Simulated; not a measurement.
A surface is cut from this relaxed crystal of BP:

```cif
data_structure
_symmetry_space_group_name_H-M 'P6_3mc'
_symmetry_Int_Tables_number 186
_cell_length_a 3.1997
_cell_length_b 3.1997
_cell_length_c 5.3056
_cell_angle_alpha 90.000
_cell_angle_beta 90.000
_cell_angle_gamma 120.000
_cell_volume 47.04
loop_
_atom_site_label
_atom_site_type_symbol
_atom_site_symmetry_multiplicity
_atom_site_Wyckoff_symbol
_atom_site_fract_x
_atom_site_fract_y
_atom_site_fract_z
_atom_site_occupancy
B1 B 2 b 0.66667 0.33333 0.50038 1
P1 P 2 b 0.66667 0.33333 0.87462 1
```

Miller indices refer to the conventional cell of P6_3mc (No. 186), a = 3.200 Å, b = 3.200 Å, c = 5.306 Å, α = 90.00°, β = 90.00°, γ = 120.00°. The bulk's gap is 1.08 eV.

The (001) slab of 12 planes, 13.9 Å thick with 15 Å of vacuum as cut; outer planes B (top) and P (bottom).

Theory: DFT PBE, scalar-relativistic, plane waves, PAW. Plane waves to 420 eV, a k mesh through Γ of 9×9×1 on the computed 12-atom cell and Gaussian smearing (0.05 eV); no spin polarisation. The cell repeats along c with a dipole correction in the vacuum.

This cut of an insulator is polar or leaves open shells, so the slab is metallic here; real surfaces compensate by reconstruction or adsorbates.

Results for the relaxed slab:

```json
{
  "Surface energy (mean of both faces)": "2.70 J/m²",
  "Gap of the slab on the mesh": "none (metal or semimetal)",
  "Work function": "4.23 eV (top), 5.43 eV (bottom)",
  "Dipole of the slab along +c, per cell": "0.06 e·Å"
}
```

Relaxation lowers the energy by 0.352 J/m² a face; the largest move is 0.208 Å.

```tsv
plane (bottom to top)	atoms	spacing to next, bulk (Å)	relaxed (Å)	change (%)
1	P	0.667	0.553	-17.1
2	B	1.986	2.042	+2.8
3	P	0.667	0.658	-1.4
4	B	1.986	1.991	+0.3
5	P	0.667	0.668	+0.2
6	B	1.986	1.991	+0.3
7	P	0.667	0.665	-0.3
8	B	1.986	1.999	+0.7
9	P	0.667	0.636	-4.7
10	B	1.986	2.098	+5.7
11	P	0.667	0.352	-47.2
12	B
```

The reference crystal is the wurtzite form of BP, which isn't its usual structure.

Wall-clock times, where recorded: PBE cell relaxation (4 atoms), 6.1 s on 4 threads of Intel Xeon 6975P-C (Granite Rapids); PBE single point (12 atoms), 66 s on one thread of Intel Xeon at 2.5 GHz (Skylake/Cascade Lake); PBE relaxation (12 atoms), 3.9 min on one thread of Intel Xeon at 2.5 GHz (Skylake/Cascade Lake). Launch command of the longest: `dft run input.yaml --threads 1 --pin off --max-ram 2560MiB --backend cpu --events-out ev --progress --plain --runs-dir out`. This isn't a like-for-like benchmark. The hosts were shared, and the program was a development build.
